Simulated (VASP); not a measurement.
SiO2 (Quartz), 9 atoms in the cell. The structure is trigonal, space group P3_121 (No. 152). Conventional cell: a = 4.845 Å, b = 4.845 Å, c = 5.347 Å, α = 90.00°, β = 90.00°, γ = 120.00°. Si (site symmetry 2) has 4 O at 1.60 to 1.61 Å as nearest neighbours. Around O (site symmetry 1) lie 2 Si at 1.60 to 1.61 Å.  The cell isn't the ideal one: a relaxed cell with its volume scaled by 0.96.

```yaml
Program: VASP 6.6.1
Task: relaxation of shape and atoms at fixed volume
Functional: PBE
Dispersion: D3(BJ)
Potentials_or_basis: VASP PAW PBE potentials, release 64 (Si, O)
Cutoff: 600 eV
k_mesh: 6 × 6 × 5
Occupations: gaussian, width 0.03 eV
Spin: no spin polarisation
Further_INCAR_settings: ALGO = Normal; EDIFF = 1e-07; IBRION = 2; EDIFFG = -0.01; NSW = 40; ISIF = 4
```

Potentials or basis: VASP PAW PBE potentials, release 64 (Si, O).

Launch:

```sh
$ cat potpaw_PBE.64/Si/POTCAR potpaw_PBE.64/O/POTCAR > POTCAR
$ mpirun -np 4 vasp_std > vasp.out
```

Hardware: 4 MPI ranks on Intel(R) Xeon(R) Platinum 8259CL CPU @ 2.50GHz (Skylake/Cascade Lake) (shared host).

Q: Estimate the wall time of this run.

A: It took 3.8 min on 4 MPI ranks on Intel(R) Xeon(R) Platinum 8259CL CPU @ 2.50GHz (Skylake/Cascade Lake), with other jobs on the host, peak memory 0.32 GiB a rank. Counts: scf iterations 103, k points 27, ion steps 13.
